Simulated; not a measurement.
# GaN (P1): a series of runs

One crystal, GaN, is run at these levels: PBEsol; tasks: relaxation of cell and atoms.

Program: an electronic-structure code. These are calculated values, not measurements. Logs are shortened: lines on timing, memory, paths and dates and some standing lists are left out, and cuts for length are marked.

## (1) The cell of the first run

The typed cell holds 2 atoms: a = 3.025 Å, b = 3.257 Å, c = 3.307 Å, α = 51.39°, β = 57.00°, γ = 57.50°.

The cell comes from a database or a generator and needn't be the stable form of this composition.

## (2) Relaxation of cell and atoms, PBEsol

Contents of input.yaml:

```yaml
crystal:
  lattice:
    - [0.17623388, 2.15390293, 2.11717751]
    - [2.4553356, 0.15892581, 2.13448558]
    - [2.47410687, 2.18998227, 0.14015453]
  atoms:
    - { symbol: Ga, position: [0.9615268, 0.00247052, 0.04859252] }
    - { symbol: "N", position: [0.7884732, 0.74752948, 0.70140748] }
hamiltonian:
  xc: pbesol
  pseudopotentials: { kind: paw }
kpoints:
  mp_grid: { grid: [11, 11, 11] }
scf:
  occupations: { method: fermi_dirac, width: 0.05 }
output:
  forces: true
  stress: true
  eigenvalues: true
relax:
  f_tol: 0.01
  max_steps: 40
  cell: { stress_tol: 0.05 }
```

Potentials or basis: built-in PAW.

Run with:

```bash
$ dft run input.yaml --threads 2 --pin off --max-ram 5632MiB --backend cpu --events-out ev --progress --plain --runs-dir out
```

Log:

```text
Warning: RAYON_NUM_THREADS=2 ignored (pool sized by the plan → 2); use --threads N
Engine: dft, x86_64-unknown-linux-gnu
Pseudopotentials: kind: paw
Pseudopotential: Ga, paw, valence charge 13, recommended cutoff 420 eV (normal), Ga.paw
Pseudopotential: N, paw, valence charge 5, recommended cutoff 420 eV (normal), N.paw
Functional definition: PBEsol
  exchange = pbesol_x
  correlation = pbesol_c
Crystal: 2 atoms, lattice volume = 20.365 Å³
Basis set: ecut = 420 eV, 393 PW (Γ), exchange–correlation on 48×48×48 points (8 copies of the dense FFT grid, shifted against one another)
Bands: 13, of which v1, the nominal top of the filled ones, is band 9 counted from 1 (8 counted from 0)
Symmetry: 1 space group operations
Space group: P1 (ITA 1), of the structure as read, at distance tolerance 2.7e-5 Å
k-points: 666 of 1331 (time reversal used)
Non-local potential: Ga, projectors of the file, l = 0: 2, l = 1: 2, l = 2: 3, l = 3: 1
Non-local potential: N, projectors of the file, l = 0: 2, l = 1: 2, l = 2: 1
PAW form: soft (Blöchl's): semilocal exchange-correlation on the pseudo side does not see the compensation charge
PAW frozen core: Ga, regenerated for the run's functional, and the local potential with it (the file was generated under x = pbe(κ = 0.804, μ = 0.2195149727645171), c = pbe(β = 0.06672455060314922))
PAW frozen core: N, regenerated for the run's functional, and the local potential with it (the file was generated under x = pbe(κ = 0.804, μ = 0.2195149727645171), c = pbe(β = 0.06672455060314922))
PAW one-centre angular grid: Ga, 590 points (default); XC on 64 Gauss nodes
PAW one-centre angular grid: N, 110 points (default); XC on 64 Gauss nodes
Initial density: superposition of atomic densities (neutral atoms: chi_scale 0, normalization atom), corrected by the library's trained network
Initial wavefunctions: pseudopotential atomic-orbital guess
Functional: x = pbesol(κ = 0.804, μ = 0.12345679012345678), c = pbesol(β = 0.046)
SCF iter   1: F=—  HF=-4121.349579 eV  |F-HF|=—  |Δ(HF+E_count)|=         —  Δρ=1.15e-2  dr2=2.40e-2  ethr=1.77e-3  ⟨swp⟩=5.4  Hψ=47433  notcnv=0
preconditioner: auto → none  [insulator: Δε(μ)=1.591 eV  Ē_g=19.649 eV  σ=0.050 eV  W_gap=1.00  n_scr=10 (ndim 8)  ℏωp=34.9 eV  f_vac=0.000  D(μ)=0.00/eV (n_scr^D=0)  ε∞_Penn≈4.2]
SCF iter   2: F=—  HF=-4121.343372 eV  |F-HF|=—  |Δ(HF+E_count)|=   6.21e-3  Δρ=3.65e-3  dr2=2.71e-3  ethr=1.33e-4  ⟨swp⟩=2.0  Hψ=16576  notcnv=0
SCF iter   3: F=—  HF=-4121.342712 eV  |F-HF|=—  |Δ(HF+E_count)|=   6.60e-4  Δρ=6.96e-4  dr2=4.69e-5  ethr=1.50e-5  ⟨swp⟩=2.1  Hψ=12239  notcnv=0
SCF iter   4: F=—  HF=-4121.342673 eV  |F-HF|=—  |Δ(HF+E_count)|=   3.87e-5  Δρ=2.81e-4  dr2=5.05e-6  ethr=2.61e-7  ⟨swp⟩=2.0  Hψ=14485  notcnv=0
SCF iter   5: F=—  HF=-4121.342675 eV  |F-HF|=—  |Δ(HF+E_count)|=   1.68e-6  Δρ=3.64e-5  dr2=1.39e-7  ethr=2.80e-8  ⟨swp⟩=2.0  Hψ=14653  notcnv=0
SCF iter   6: F=-4121.342675 eV  HF=-4121.342675 eV  |F-HF|=1.28e-9  |Δ(HF+E_count)|=   4.32e-8  Δρ=6.31e-6  dr2=2.72e-9  ethr=5.56e-10  ⟨swp⟩=4.7  Hψ=36442  notcnv=0
SCF 1 converged in 6 iterations: F = -4121.342675 eV  dr2 = 2.72e-9
relax step   1: F+E_penalty+E_count = -4121.34267515 eV  Δ(F+E_penalty+E_count) = +0.000e0 eV  max|allowed force component| = 6.183e0 eV/Å  Δτ_max = 0.0000 Å  P = +47.686 GPa  Ω = 20.365 Å³  (6 SCF iters, dr2 threshold 1.00e-7 eV, accepted)
Crystal: 2 atoms, lattice volume = 21.564 Å³
Basis set: ecut = 420 eV, 417 PW (Γ), exchange–correlation on 48×48×48 points (8 copies of the dense FFT grid, shifted against one another)
Initial density: handed on by an earlier stage of this run
Initial wavefunctions: those handed on with the density
iter 1 solved again at ethr=5.09e-4 eV; its pass at ethr=3.10e-3 eV (dr2=9.17e-2 eV) is discarded
SCF iter   1: F=—  HF=-4122.279204 eV  |F-HF|=—  |Δ(HF+E_count)|=         —  Δρ=2.15e-2  dr2=9.18e-2  ethr=5.09e-4  ⟨swp⟩=1.1  Hψ=72485  notcnv=0
preconditioner: auto → none  [insulator: Δε(μ)=1.527 eV  Ē_g=19.202 eV  σ=0.050 eV  W_gap=1.00  n_scr=8 (ndim 8)  ℏωp=33.9 eV  f_vac=0.000  D(μ)=0.00/eV (n_scr^D=0)  ε∞_Penn≈4.1]
SCF iter   2: F=—  HF=-4122.252605 eV  |F-HF|=—  |Δ(HF+E_count)|=   2.66e-2  Δρ=7.58e-3  dr2=1.04e-2  ethr=5.09e-4  ⟨swp⟩=2.4  Hψ=13976  notcnv=0
SCF iter   3: F=—  HF=-4122.250368 eV  |F-HF|=—  |Δ(HF+E_count)|=   2.24e-3  Δρ=1.07e-3  dr2=9.12e-5  ethr=5.79e-5  ⟨swp⟩=2.2  Hψ=16450  notcnv=0
SCF iter   4: F=—  HF=-4122.250410 eV  |F-HF|=—  |Δ(HF+E_count)|=   4.23e-5  Δρ=1.99e-4  dr2=6.91e-6  ethr=5.06e-7  ⟨swp⟩=2.0  Hψ=14632  notcnv=0
SCF iter   5: F=—  HF=-4122.250410 eV  |F-HF|=—  |Δ(HF+E_count)|=   5.50e-7  Δρ=3.34e-5  dr2=1.38e-7  ethr=3.84e-8  ⟨swp⟩=2.0  Hψ=14588  notcnv=0
SCF iter   6: F=-4122.250409 eV  HF=-4122.250410 eV  |F-HF|=2.64e-7  |Δ(HF+E_count)|=   1.15e-7  Δρ=3.31e-5  dr2=1.28e-7  ethr=7.66e-10  ⟨swp⟩=7.8  Hψ=50469  notcnv=0
SCF 2 converged in 6 iterations: F = -4122.250409 eV  dr2 = 1.28e-7
relax step   2: F+E_penalty+E_count = -4122.25040939 eV  Δ(F+E_penalty+E_count) = -9.077e-1 eV  max|allowed force component| = 3.479e0 eV/Å  Δτ_max = 0.0421 Å  P = +19.876 GPa  Ω = 21.564 Å³  energy of the carried Pulay correction = -4.342e-3 eV  (6 SCF iters, dr2 threshold 2.00e-7 eV, accepted)
Crystal: 2 atoms, lattice volume = 22.159 Å³
[... 78 lines left out ...]
relax step   8: F+E_penalty+E_count = -4122.83458588 eV  Δ(F+E_penalty+E_count) = -1.099e-3 eV  max|allowed force component| = 5.221e-4 eV/Å  Δτ_max = 0.0011 Å  P = +0.124 GPa  Ω = 22.736 Å³  energy of the carried Pulay correction = -4.966e-4 eV  (6 SCF iters, dr2 threshold 2.00e-7 eV, accepted)
Crystal: 2 atoms, lattice volume = 22.752 Å³
iter 1 solved again at ethr=2.94e-8 eV; its pass at ethr=3.10e-3 eV (dr2=5.28e-6 eV) is discarded
SCF iter   1: F=—  HF=-4122.834547 eV  |F-HF|=—  |Δ(HF+E_count)|=         —  Δρ=1.60e-4  dr2=5.49e-6  ethr=2.94e-8  ⟨swp⟩=2.0  Hψ=54899  notcnv=0
[... 6 lines left out ...]
iter 5 did not close the SCF: its close was put off for the readings that it lacked (scf_convergence_deferred on its scf_iter line)
SCF iter   5: F=-4122.834547 eV  HF=-4122.834547 eV  |F-HF|=9.28e-11  |Δ(HF+E_count)|=  3.02e-10  Δρ=1.00e-6  dr2=9.37e-11  ethr=9.94e-12  ⟨swp⟩=2.8  Hψ=17180  notcnv=0
SCF iter   6: F=-4122.834547 eV  HF=-4122.834547 eV  |F-HF|=9.09e-13  |Δ(HF+E_count)|=  5.46e-12  Δρ=8.41e-8  dr2=7.60e-13  ethr=1.00e-12  ⟨swp⟩=1.1  Hψ=25041  notcnv=0
SCF 9 converged in 6 iterations: F = -4122.834547 eV  dr2 = 7.60e-13
relax step   9: F+E_penalty+E_count = -4122.83454667 eV  Δ(F+E_penalty+E_count) = +3.922e-5 eV  max|allowed force component| = 6.014e-5 eV/Å  Δτ_max = 0.0001 Å  P = -0.005 GPa  Ω = 22.752 Å³  energy of the carried Pulay correction = -5.506e-4 eV  (6 SCF iters, dr2 threshold 1.17e-7 eV, accepted)
iter 1 solved again at ethr=2.12e-8 eV; its pass at ethr=3.10e-3 eV (dr2=3.82e-6 eV) is discarded
SCF iter   1: F=—  HF=-4122.835123 eV  |F-HF|=—  |Δ(HF+E_count)|=         —  Δρ=2.17e-4  dr2=3.31e-7  ethr=2.12e-8  ⟨swp⟩=3.1  Hψ=69484  notcnv=0
preconditioner: auto → none  [insulator: Δε(μ)=1.701 eV  Ē_g=18.701 eV  σ=0.050 eV  W_gap=1.00  n_scr=8 (ndim 8)  ℏωp=33.0 eV  f_vac=0.000  D(μ)=0.00/eV (n_scr^D=0)  ε∞_Penn≈4.1]
SCF iter   2: F=—  HF=-4122.835148 eV  |F-HF|=—  |Δ(HF+E_count)|=   2.52e-5  Δρ=1.09e-4  dr2=7.93e-8  ethr=1.84e-9  ⟨swp⟩=1.5  Hψ=10874  notcnv=0
SCF iter   3: F=—  HF=-4122.835156 eV  |F-HF|=—  |Δ(HF+E_count)|=   8.10e-6  Δρ=8.75e-6  dr2=2.92e-9  ethr=4.40e-10  ⟨swp⟩=2.9  Hψ=15319  notcnv=0
SCF iter   4: F=—  HF=-4122.835156 eV  |F-HF|=—  |Δ(HF+E_count)|=   3.42e-8  Δρ=1.85e-6  dr2=1.08e-10  ethr=1.62e-11  ⟨swp⟩=2.0  Hψ=14644  notcnv=0
iter 5 did not close the SCF: its close was put off for the readings that it lacked (scf_convergence_deferred on its scf_iter line)
SCF iter   5: F=-4122.835156 eV  HF=-4122.835156 eV  |F-HF|=1.55e-11  |Δ(HF+E_count)|=   1.64e-9  Δρ=2.32e-7  dr2=2.02e-12  ethr=1.00e-12  ⟨swp⟩=2.8  Hψ=17001  notcnv=0
SCF iter   6: F=-4122.835156 eV  HF=-4122.835156 eV  |F-HF|=9.09e-13  |Δ(HF+E_count)|=  1.64e-11  Δρ=1.51e-8  dr2=1.61e-14  ethr=1.00e-12  ⟨swp⟩=3.1  Hψ=32119  notcnv=0
SCF 10 converged in 6 iterations: F = -4122.835156 eV  dr2 = 1.61e-14
relax step  10: F+E_penalty+E_count = -4122.83515644 eV  Δ(F+E_penalty+E_count) = -6.098e-4 eV  max|allowed force component| = 1.039e-4 eV/Å  Δτ_max = 0.0000 Å  P = +0.002 GPa  Ω = 22.752 Å³  stress off target by 3.99e-2 GPa  SCF on the basis re-selected at this cell (its energy is not comparable with the rows above)  (6 SCF iters)
basis re-selected at this cell: Δ(F+E_penalty+E_count) = -6.098e-4 eV, ΔP = +0.007 GPa vs the last step (what re-selecting the basis moved, of the pressure what is left beyond the Pulay correction that the steps carried, after the strain that the cell walked since its last selection, with what the two solves' SCF thresholds leave and, on support functions, any second-order correction that the steps lacked; it is no measure of the basis error at this ecutwfc). This SCF's stress stands 3.99e-2 GPa from its target on what of the cell is left free (relax.cell.stress_tol is 5.00e-2 GPa) and its largest allowed force component is 1.04e-4 eV/Å (relax.f_tol is 1.00e-2 eV/Å): within both
SCF converged after 6 iterations
Free energy (F): -4122.835156 eV
Harris-Foulkes:  -4122.835156 eV  (|F-HF|=9.09e-13)
Internal energy: -4122.835156 eV  (E = F + TS)
E sigma→0 (E₀):  -4122.835156 eV
Fermi energy:    10.501266 eV
--- Per-component energies (eV) ---
  E_band       = -6.770371
  E_kinetic    = 246.675807
  E_local      = -1945.266993  (includes V_loc(G=0)·N_el)
  E_nonlocal   = 475.430761
  E_hartree    = 893.608492
  E_xc         = -127.708447
  E_vxc        = -133.882470  (∫ρ·V_xc dr)
  E_paw        = -2075.876357  (= ΣΔE_a)
  E_vpaw       = -436.944578  (= ΣTr[D̂ρ^β])
  E_aug_tail   = 0.000120  (compensation charges beyond the density's cutoff)
  E_ewald      = -1590.589615
  E_core_change = 0.891077  (= ΣΔE_core)
  E_smearing   = -0.000000  (= −TS)
  E_closure    = -0.000000  (closes the sum)
  Σ components = -4122.835156   (vs F -4122.835156, Δ=0.00e0)
--- Forces (eV/Å), atoms counted from 1 ---
  atom   1  Ga    -0.00009381    -0.00010386    -0.00005524
  atom   2  N      0.00009383     0.00010387     0.00005527
  max |Σ_I F_I| component: 2.34e-8 eV/Å
--- Stress (GPa, compression-positive) ---
       -0.038046      -0.007305      -0.006441
       -0.007305       0.015313      -0.008373
       -0.006441      -0.008373       0.029395
  P = ⅓ Tr σ = 0.0022 GPa (0.022 kbar)
--- Band table (eV; the first three rows and the last of 666) ---
  k-point 0: bands = ["-6.3761", "-3.8865", "-3.8860", "-3.8859", "-3.5600", "-3.5599", "9.5988", "9.6008", "9.6014", "11.3028", "19.8378", "19.8393", "19.8402"]
  k-point 1: bands = ["-6.2823", "-3.8747", "-3.8744", "-3.8550", "-3.5612", "-3.5611", "8.6402", "9.5095", "9.5110", "12.0572", "19.4106", "19.9782", "19.9799"]
  k-point 2: bands = ["-6.0382", "-3.8465", "-3.8462", "-3.7288", "-3.5611", "-3.5611", "7.0075", "9.2785", "9.2805", "13.0649", "18.6762", "20.2344", "20.2355"]
  k-point 665: bands = ["-5.4282", "-3.7956", "-3.7800", "-3.5286", "-3.5172", "-2.2263", "2.5885", "8.0519", "8.5075", "14.7099", "17.7214", "19.8744", "20.1467"]
--- Relaxed structure (8 steps of the walk, 8 accepted, 2 SCFs on fresh bases) ---
  F+E_penalty+E_count = -4122.83515644 eV   max|allowed force component| = 1.039e-4 eV/Å   (the final SCF, on the basis selected at the relaxed cell)
  cell:  # Å, volume = 22.7518 Å³
    - [0.00013080391619366138, 2.248856000990999, 2.2485923213867216]
    - [2.2498242014850427, 9.662994065146036e-5, 2.2485629627171333]
    - [2.2498319917586636, 2.248829173662521, 8.144112096233891e-5]
  atoms:
    - { symbol: Ga, position: [0.9999980730837248, -4.127088225613917e-6, -2.1093804930538695e-6] }
    - { symbol: N, position: [0.7500019269162754, 0.7500041270882258, 0.7500021093804932] }
```

Wall time 3.4 min (2 threads of Intel Xeon at 2.50GHz (Skylake/Cascade Lake), shared host); peak memory 0.59 GiB.

Results:

| Quantity | Value |
| --- | --- |
| Free energy | -4122.8352 eV |
| Relaxed volume | 11.38 Å³/atom |
| Relaxed cell | a = 3.180 Å, b = 3.181 Å, c = 3.181 Å, α = 59.98°, β = 60.00°, γ = 60.01° |
| Space group after relaxing (to 0.05 Å) | F-43m (No. 216) |
| Energy gained by relaxing | 746.2 meV/atom |
| Ionic steps | 10 |
| Pressure after relaxing | 0.0 GPa |
| Band gap on the k mesh | 1.70 eV, direct |

Step by step:
```csv
step,energy change (eV),largest force (eV/Å),volume (Å³)
1,0.0000,8.1436,20.37
2,-0.9077,4.3712,21.56
3,-1.3631,1.5621,22.16
4,-1.4644,0.0274,22.70
5,-1.4653,0.0041,22.57
6,-1.4652,0.0007,22.59
7,-1.4908,0.0093,22.59
8,-1.4919,0.0006,22.74
9,-1.4919,0.0001,22.75
10,-1.4925,0.0002,22.75
```

Final structure:
```
Ga N
1.0
     0.00013    2.24886    2.24859
     2.24982    0.00010    2.24856
     2.24983    2.24883    0.00008
Ga N
1 1
Cartesian
  0.0001 2.2488 2.2486
  3.3749 3.3733 3.3729
```

Levels at points of the mesh, in eV from the valence-band top:
| k point | band 5 | band 6 | band 7 | band 8 | band 9 | band 10 | band 11 | band 12 | band 13 |
| --- | --- | --- | --- | --- | --- | --- | --- | --- | --- |
| (0.00, 0.00, 0.00) | -13.16 | -13.16 | 0.00 | 0.00 | 0.00 | 1.70 | 10.24 | 10.24 | 10.24 |

Caveat: odd divisions of the mesh miss points on the zone boundary, where band edges often lie, so the gap on the mesh can be too wide; the plane-wave basis is chosen anew once the cell has moved, so the energies of steps on either side of that aren't comparable; the pressure holds a Pulay correction of +0.5 GPa for the finite cutoff; the PAW data sets come from PBE, with cores solved anew for the run's functional, which leaves a small shift of forces and pressure.

[end of part 1 of 2]
